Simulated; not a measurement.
Set up this calculation, as the native input.

* Task: relaxation of cell and atoms
* Functional: RPBE
* Potentials or basis: built-in PAW
* Cutoff: 420 eV (not typed: the program's choice for these potentials)
* k mesh: 7 × 7 × 4
* Occupations: fermi-dirac, width 0.05 eV
* Spin: no spin polarisation

Ta2O5:

```
Ta O
1.0
     3.84141    0.00000    0.00000
     0.00000    3.86272    0.00000
    -1.81894    0.00000    6.52896
Ta O
2 5
Direct
  0.35047 0.00000 0.20869
  0.64953 0.00000 0.79131
  0.50000 0.00000 0.50000
  0.81024 0.00000 0.12938
  0.18976 0.00000 0.87062
  0.33788 0.50000 0.20167
  0.66212 0.50000 0.79833
```

The cell comes from a database or a generator and needn't be the stable form of this composition.

These files were run (other wordings do the same):

input.yaml

```yaml
crystal:
  lattice:
    - [3.8414080139, 0.0, 0.0]
    - [0.0, 3.86271575, 0.0]
    - [-1.8189421445, 0.0, 6.5289594201]
  atoms:
    - { symbol: Ta, position: [0.35046927, 0.0, 0.20868547] }
    - { symbol: Ta, position: [0.64953073, 0.0, 0.79131453] }
    - { symbol: O, position: [0.5, 0.0, 0.5] }
    - { symbol: O, position: [0.81023943, 0.0, 0.12937875] }
    - { symbol: O, position: [0.18976057, 0.0, 0.87062125] }
    - { symbol: O, position: [0.3378757, 0.5, 0.20167071] }
    - { symbol: O, position: [0.6621243, 0.5, 0.79832929] }
hamiltonian:
  xc: rpbe
  pseudopotentials: { kind: paw }
kpoints:
  mp_grid: { grid: [7, 7, 4] }
scf:
  occupations: { method: fermi_dirac, width: 0.05 }
output:
  forces: true
  stress: true
  eigenvalues: true
  write_density: true
  write_potential: true
  elf: true
  volumetric_format: npy
relax:
  f_tol: 0.01
  max_steps: 40
  cell: { stress_tol: 0.05 }
```

Potentials or basis: built-in PAW.

Command:

```console
$ dft run input.yaml --threads 4 --pin off --max-ram 11264MiB --backend cpu --events-out ev --progress --plain --runs-dir out
```

It gave:

| Property | Result |
| --- | --- |
| Relaxed volume | 14.34 Å³/atom |
| Relaxed cell | a = 3.887 Å, b = 3.904 Å, c = 6.891 Å, α = 90.00°, β = 106.31°, γ = 90.00° |
| Space group after relaxing (to 0.05 Å) | Cmmm (No. 65) |
| Energy gained by relaxing | 12.1 meV/atom |
| Ionic steps | 10 |
| Pressure after relaxing | 0.0 GPa |
| Largest force after relaxing | 0.007 eV/Å |
| Band gap on the k mesh | 2.29 eV, indirect (least direct gap 2.85 eV) |

Caveat: odd divisions of the mesh miss points on the zone boundary, where band edges often lie, so the gap on the mesh can be too wide; the plane-wave basis is chosen anew once the cell has moved, so the energies of steps on either side of that aren't comparable; the pressure holds a Pulay correction of +0.5 GPa for the finite cutoff; spin-orbit coupling is left out, which moves the levels of the heavy elements; the PAW data sets come from PBE, with cores solved anew for the run's functional, which leaves a small shift of forces and pressure.

Wall time 38 s on 4 threads of Arm Neoverse V1, on a shared host, peak memory 0.52 GiB.
